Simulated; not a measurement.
How much do the gradients of NaLaMgWO₆ depend on the method?

Cell: a Materials Project structure (computed, not necessarily an observed phase).

Space group C2/m (No. 12); a = 7.8840, b = 7.9691, c = 7.9584 Å, β = 90.07°.

```
site  Wyckoff  site symmetry       x       y       z
  Na       4h              2  0.5000  0.7469  0.5000
  La       4g              2  0.5000  0.2538  0.0000
  Mg       4i              m  0.2519  0.0000  0.2562
   W       4i              m  0.7516  0.0000  0.2619
  O9       4i              m  0.6977  0.0000  0.4897
 O10       4i              m  0.4907  0.0000  0.8120
 O11       8j              1  0.7486  0.2422  0.2289
 O12       4i              m  0.9912  0.0000  0.2935
 O13       4i              m  0.1932  0.0000  0.9942
```

One atom of each set is listed; the run and its k-mesh use a cell of 20 atoms with edges of 5.60, 5.60, 7.96 Å.

First run. The numbers come from a DFT calculation (PBE, plane waves and PAW, scalar-relativistic, 420 eV cutoff, Γ-centred 4×4×3 k-points, Fermi–Dirac smearing 0.02 eV).

```
site  V_zz (10²¹ V/m²)     η
  Na             -0.83  0.10
  La            -13.23  0.44
  Mg             -0.11  0.40
   W             -2.97  0.95
  O9             -1.17  0.86
 O10              1.97  0.67
 O11              1.65  0.51
 O12             -1.16  0.34
 O13              2.31  0.05
```

Second run. The same atoms and settings, except that the functional is r2SCAN and the cutoff is 500 eV.

**Question.** Given the first result, estimate the second.

**Answer.** 

```json
{"site": "Na", "V_zz": "-0.89", "η": "0.09", "change of V_zz": "-0.06"}
{"site": "La", "V_zz": "-13.28", "η": "0.42", "change of V_zz": "-0.05"}
{"site": "Mg", "V_zz": "-0.11", "η": "0.46", "change of V_zz": "0.00"}
{"site": "W", "V_zz": "3.18", "η": "0.91", "change of V_zz": "–"}
{"site": "O9", "V_zz": "-1.22", "η": "0.75", "change of V_zz": "-0.05"}
{"site": "O10", "V_zz": "2.17", "η": "0.59", "change of V_zz": "+0.20"}
{"site": "O11", "V_zz": "1.86", "η": "0.44", "change of V_zz": "+0.21"}
{"site": "O12", "V_zz": "-1.31", "η": "0.55", "change of V_zz": "-0.15"}
{"site": "O13", "V_zz": "2.51", "η": "0.07", "change of V_zz": "+0.20"}
```

The largest change of V_zz along a kept axis is on O11, from 1.65 to 1.86. In per cent, |V_zz| changes by +7 on Na, 0 on La, +4 to +13 on O (all sites that start above 0.5, bar those whose gradient vanishes or changes sign or whose main axis turns by over 40°). Where |V_zz| stays above 0.1 and the axes keep their order, η moves most on O12, from 0.34 to 0.55. On W the largest principal value lies along another axis in the second run, so the two V_zz can't be compared directly.

Without spin–orbit coupling the gradients at and beside W can be off by some per cent, at some sites by more.
For the first run: The largest force is 0.9 eV/Å, so the atoms aren't at the calculated equilibrium and relaxing them would move these values.
For the second run: At this cell the r2SCAN pressure is -8 GPa, so with r2SCAN the cell would shrink if it were relaxed. The entry's cell may itself be off. The largest force is 1.3 eV/Å, so the atoms aren't at the calculated equilibrium and relaxing them would move these values.

Of two timed runs behind this (inputs of 20 atoms), the shorter needed 56 s of wall time and the longer 1.9 min, on one thread of Arm Neoverse V1. Launch command: `dft run input.yaml --threads 1 --pin off --max-ram 2560MiB --backend cpu --events-out ev --progress --plain --runs-dir out`. The hosts were shared, and the program was a development build.
